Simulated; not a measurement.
**How much do the gradients of ScAl₃C₃ depend on the method?**

Cell: a COD entry whose atoms were relaxed with PBE, the cell held.

Space group P6_3/mmc (No. 194); a = 3.3550, c = 16.7760 Å, γ = 120.00°.

```csv
site,Wyckoff,site symmetry,x,y,z
Sc,2a,-3m.,0.0000,0.0000,0.0000
Al3,4f,3m.,0.3333,0.6667,0.1290
Al7,2d,-6m2,0.3333,0.6667,0.7500
C9,2c,-6m2,0.3333,0.6667,0.2500
C11,4f,3m.,0.3333,0.6667,0.5864
```

One atom of each set is listed.

First run. The numbers come from a DFT calculation (PBE, plane waves and PAW, scalar-relativistic, 420 eV cutoff, Γ-centred 11×11×2 k-points, Fermi–Dirac smearing 0.05 eV).

```csv
site,V_zz (10²¹ V/m²),η
Sc,0.033,0.00
Al3,-0.18,0.00
Al7,7.43,0.00
C9,1.14,0.00
C11,0.12,0.00
```

Second run. The same atoms and settings, except that the functional is r2SCAN and the cutoff is 500 eV.

(1) What does the second run give?

Results:

(1) 

```csv
site,V_zz,η,change of V_zz
Sc,-0.11,0.00,-0.14
Al3,-0.20,0.00,-0.02
Al7,7.41,0.00,-0.02
C9,1.15,0.00,+0.01
C11,0.14,0.00,+0.02
```

The largest change of V_zz is on Sc, from 0.033 to -0.11. V_zz changes sign on Sc (same axis). The first run finds no gap above 0.1 eV, the second does.

For the first run: The run finds no gap above 0.1 eV (a metal, or nearly one), so the gradients can move by 10 % or more with the k-mesh. Semilocal functionals make gaps too small and can close them, so the real compound need not be a metal.
For the second run: With a gap of 0.3 eV under a smearing of 0.05 eV the band edges are partly filled, so small gradients can hang on the smearing and the k-mesh. With these PAW files V_zz is typically within 2 to 3 % of all-electron values, but misses above 10 % occur on Al.

Cost: of two timed runs behind this (inputs of 14 atoms), the shorter took 37 s of wall time and the longer 41 s, on one thread of Arm Neoverse V2. Launch command: `dft run input.yaml --threads 1 --pin off --max-ram 2560MiB --backend cpu --events-out ev --progress --plain --runs-dir out`. The hosts were shared with other jobs. The program was a development build.
